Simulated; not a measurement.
Input and output of a zone-centre phonon calculation by perturbation theory on a 10-atom cell of AlBiO₃ (R3c) from a materials database (PBEsol). Cell and atoms come from a relaxation with PBEsol.

Input file:
```yaml
crystal:
  lattice:
    - [2.68145494, 1.5481387314, 4.4209172629]
    - [-2.68145494, 1.5481387314, 4.4209172629]
    - [0.0, -3.0962774628, 4.420917263]
  atoms:
    - { symbol: Al, position: [0.2787462613, 0.2787462613, 0.2787462613] }
    - { symbol: Al, position: [0.7787462613, 0.7787462613, 0.7787462613] }
    - { symbol: Bi, position: [0.0064100664, 0.0064100664, 0.0064100664] }
    - { symbol: Bi, position: [0.5064100664, 0.5064100664, 0.5064100664] }
    - { symbol: O, position: [0.5500320966, 0.0798536508, 0.9884599249] }
    - { symbol: O, position: [0.0500320966, 0.4884599249, 0.5798536508] }
    - { symbol: O, position: [0.9884599249, 0.5500320966, 0.0798536508] }
    - { symbol: O, position: [0.4884599249, 0.5798536508, 0.0500320966] }
    - { symbol: O, position: [0.5798536508, 0.0500320966, 0.4884599249] }
    - { symbol: O, position: [0.0798536508, 0.9884599249, 0.5500320966] }
kpoints:
  mp_grid: { grid: [4, 4, 4] }
hamiltonian:
  xc: pbesol
scf:
  occupations: { method: fixed }
phonons:
  method: dfpt
  dielectric: true
  qpoints: [[0, 0, 0]]
  rigid_motions: translations
```

Run as `dft run input.yaml --threads 4 --pin off --max-ram 6451MiB --backend cpu --events-out ev --progress --plain --runs-dir out`. It took 3.6 min on 4 threads of Intel(R) Xeon(R) Processor @ 2.50GHz (Skylake/Cascade Lake), with other jobs on the host; peak host memory 1.2 GiB.

The log, with set-up remarks and timings taken out:
```
Pseudopotential: Al, paw, valence charge 3, recommended cutoff 420 eV (normal)
Pseudopotential: Bi, paw, valence charge 15, recommended cutoff 420 eV (normal)
Pseudopotential: O, paw, valence charge 6, recommended cutoff 420 eV (normal)
Functional definition: PBEsol
Crystal: 10 atoms, lattice volume = 110.114 Å³
Basis set: ecut = 420 eV, 2109 PW (Γ)
Bands: 46, of which v1, the nominal top of the filled ones, is band 36 counted from 1 (35 counted from 0)
Symmetry: 6 space group operations
k-points: 36 of 64 (irreducible under 1 space group operation, time reversal used)
WARN: field response: ε∞ stands inside a basis, on 6×6×6 points; the force constants stand on the 4×4×4 k-mesh, whose period is 12.77 times the interband length at k = (0.0000, -0.5000, -0.5000), direct gap 2.943 eV, under 14 […]
SCF converged after 8 iterations
Free energy (F): -28904.430986 eV
Fermi energy:    10.838026 eV
--- Phonons (Γ-DFPT): 7 representative perturbations + reference, on 36 of 64 k-points ---
  Γ frequencies (cm⁻¹): 0.00 0.00 0.00 81.26 81.26 119.02 130.17 130.17 150.20 227.78 227.78 240.89 337.36 360.12 360.12 381.81 381.81 389.98 393.70 393.70 425.44 425.44 438.35 475.43 494.94 494.94 610.63 610.78 610.78 718.22
  ε∞ (high-frequency dielectric tensor):
        6.311850     0.000000     0.000000
        0.000000     6.311850     0.000000
        0.000000     0.000000     6.006698
  ε⁰ (static dielectric tensor: ions relaxed, cell fixed):
       64.091606     0.000000     0.000000
        0.000000    64.091606     0.000000
        0.000000     0.000000    34.237359
  ε⁰ − ε∞ (ionic part):
       57.779756     0.000000     0.000000
        0.000000    57.779756     0.000000
        0.000000     0.000000    28.230661
  Born effective charges Z* (e; rows j = field, columns β = displacement):
    site 0:
         3.04781   -0.32962    0.00000
         0.32962    3.04781    0.00000
         0.00000    0.00000    2.95257
    site 1:
         3.04781    0.32962    0.00000
        -0.32962    3.04781    0.00000
         0.00000    0.00000    2.95257
    site 2:
         5.16592    0.34204    0.00000
        -0.34204    5.16592    0.00000
         0.00000    0.00000    4.75427
    site 3:
         5.16592   -0.34204    0.00000
         0.34204    5.16592    0.00000
         0.00000    0.00000    4.75427
    site 4:
        -2.81090    0.04761   -0.47630
         0.24016   -2.66491    0.21573
        -0.39502    0.26236   -2.56894
    site 5:
        -2.57681    0.10500   -0.05133
        -0.08755   -2.89901   -0.52035
         0.02970   -0.47328   -2.56894
    site 6:
        -2.57681   -0.10500    0.05133
         0.08755   -2.89901   -0.52035
        -0.02970   -0.47328   -2.56894
    site 7:
        -2.82602    0.23143   -0.42497
         0.03888   -2.64980    0.30462
        -0.42472    0.21092   -2.56894
    site 8:
        -2.81090   -0.04761    0.47630
        -0.24016   -2.66491    0.21573
         0.39502    0.26236   -2.56894
    site 9:
        -2.82602   -0.23143    0.42497
        -0.03888   -2.64980    0.30462
         0.42472    0.21092   -2.56894
  ε∞ is read to err by 2.3e-2, Z* by 2.4e-2 e
  optical modes at Γ without the LO–TO term, one row a degenerate level:
      ω (cm⁻¹)  modes    IR ((D/Å)²/amu)
         81.26      2            12.8219
        119.02      1             0.0000
        130.17      2            56.6372
        150.20      1            24.5127
        227.78      2             1.1301
        240.89      1             2.7868
        337.36      1             0.0000
        360.12      2             0.7948
        381.81      2            87.1878
        389.98      1            47.3626
        393.70      2             1.1390
        425.44      2             0.1064
        438.35      1             0.0000
        475.43      1             0.0000
        494.94      2             1.9917
        610.63      1             4.2815
        610.78      2            14.8608
        718.22      1             0.0000
  optical modes at Γ + LO–TO along q̂ = [1.0000, 0.0000, 0.0000]:
      ω (cm⁻¹)  modes    IR ((D/Å)²/amu)
         81.26      1             6.4110
         90.73      1             0.0380
        119.02      1             0.0000
        130.17      1            28.3186
        150.20      1            24.5127
        221.85      1             0.9231
        227.78      1             0.5651
        240.89      1             2.7868
        243.24      1             3.0412
        337.36      1             0.0000
        360.12      1             0.3974
        360.32      1             0.0053
        381.81      1            43.5939
        389.98      1            47.3626
        393.54      1             0.0027
        393.70      1             0.5695
        425.38      1             0.0046
        425.44      1             0.0532
        438.35      1             0.0000
        475.43      1             0.0000
        490.80      1             1.6102
        494.94      1             0.9959
        548.64      1            26.3119
        610.63      1             4.2815
        610.78      1             7.4304
        672.18      1            56.3978
        718.22      1             0.0000
  optical modes at Γ + LO–TO along q̂ = [0.0000, 1.0000, 0.0000]: as above
  optical modes at Γ + LO–TO along q̂ = [0.0000, 0.0000, 1.0000]:
      ω (cm⁻¹)  modes    IR ((D/Å)²/amu)
         81.26      2            12.8219
        119.02      1             0.0000
        130.17      2            56.6372
        215.99      1             1.4127
        227.78      2             1.1301
        258.19      1             1.7017
        337.36      1             0.0000
        360.12      2             0.7948
        381.81      2            87.1878
        393.70      2             1.1390
        425.44      2             0.1064
        438.35      1             0.0000
        475.43      1             0.0000
        494.94      2             1.9917
        561.59      1            28.2906
        610.78      2            14.8608
        656.82      1            47.5386
        718.22      1             0.0000
```

The zone-centre optical frequencies run from 81 to 718 cm⁻¹, none imaginary (the rest of the zone wasn't tested). The long-range field leaves the highest mode where it is. By the program's warning the force constants, and with them frequencies and ε⁰, aren't converged on this mesh. ε∞: 6.31 along x and y, 6.01 along z. With the ions relaxed, ε⁰ is 64 along x and y, 34 along z. Born charges, averaged over directions: Al +3.02, Bi +5.03, O -2.68 e.

No spin polarisation and no zero-point or thermal motion.

Spin-orbit coupling is left out; in compounds of Pb, Bi, Tl or Hg it can lower a gap by up to about 1 eV, split its edges or invert the bands.
